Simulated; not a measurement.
Y2Hf2O7 (C2/m): the band gap by level of theory

All numbers come from an electronic-structure code. Calculated for a static, non-magnetic cell.

The cell is Y2Hf2O7 (C2/m) from a database of computed structures; cell and atoms were relaxed with r2SCAN. Around Y lie 6 O at 2.20–2.34 Å; around Hf lie 5 O at 1.94–2.31 Å; around O lie 1 Hf at 1.96 Å and 2 Y at 2.20–2.32 Å; around O lie 2 Hf at 2.03–2.31 Å and 2 Y at 2.34 Å; around O lie 2 Hf at 1.94 Å.

Space group C2/m (No. 12). a = 6.885 Å, b = 9.471 Å, c = 5.536 Å, α = 90.00°, β = 99.95°, γ = 90.00°
```json
{"atom": "Y", "site": "4g", "symmetry": "2", "x": "0.5000", "y": "0.1913", "z": "0.0000"}
{"atom": "Hf", "site": "4i", "symmetry": "m", "x": "0.7433", "y": "0.0000", "z": "0.6005"}
{"atom": "O", "site": "8j", "symmetry": "1", "x": "0.7681", "y": "0.1727", "z": "0.7995"}
{"atom": "O", "site": "4i", "symmetry": "m", "x": "0.5587", "y": "0.0000", "z": "0.2710"}
{"atom": "O", "site": "2c", "symmetry": "2/m", "x": "0.0000", "y": "0.0000", "z": "0.5000"}
```

On this one geometry the levels give:
```tsv
level	k mesh	gap (eV)	kind	edges	least direct gap (eV)
PBE	6×6×6	4.45	indirect	M → Γ	4.60
PBE+SOC	6×6×6	4.45	indirect	M → Γ	4.58
r2SCAN	6×6×6	4.90	indirect	M → Γ	5.06
HSE06	4×4×4	5.92	indirect	M → Γ	6.08
PBE0	4×4×4	6.65	indirect	M → Γ	6.81
```
PBE: smearing of 0.02 eV; the others have fixed occupations.
Wave cutoffs: 420 eV, 500 eV (r2SCAN).

HSE06 gives an indirect gap of 5.92 eV, from M to Γ; the least direct gap is 6.08 eV at Γ. Spin-orbit coupling changes the PBE gap by +0.002 eV, to 4.45 eV.

r2SCAN covers 30 % of the step from PBE to HSE06. Spin-orbit coupling moves PBE's least or direct gap by up to 0.018 eV, so it can be left out where a tenth of an eV counts. Among these functionals the gap stays indirect.

On the PBEsol cell (a = 6.857 Å, b = 9.423 Å, c = 5.517 Å, β = 99.9°), with PBEsol: All optical modes at Γ are real, from 62 to 848 cm⁻¹ without the longitudinal term; this says nothing of other wave vectors. With the long-range field the highest mode reaches 911 cm⁻¹. The electronic dielectric tensor ε∞ is a tensor with principal values 3.59, 3.63, 3.86. With the ions relaxed, ε⁰ is a tensor with principal values 9.0, 9.2, 12.1. Born charges, averaged over directions: Y +3.78, Hf +4.33, O -2.45 to -2.26 e. The program notes that the ground state's band table doesn't vouch for all the bands that the response reads.

Only the levels marked +SOC include spin-orbit coupling.

The meshes of the hybrids are coarse, so their gaps aren't converged to the digits shown.

Time and hardware: 9 timed runs behind this needed 12 to 92 s of wall time each (median 22 s), on one NVIDIA H100 GPU, with 2 threads of AMD EPYC 7R13 (Zen 3). Among them: r2SCAN single point, 12 s; PBEsol relaxation, 14 s; PBE relaxation, 21 s; r2SCAN relaxation, 29 s; PBE0 single point, 78 s; HSE06 single point, 92 s. The times give a sense of scale, and aren't a controlled comparison. The hosts were shared, and the program was a development build.
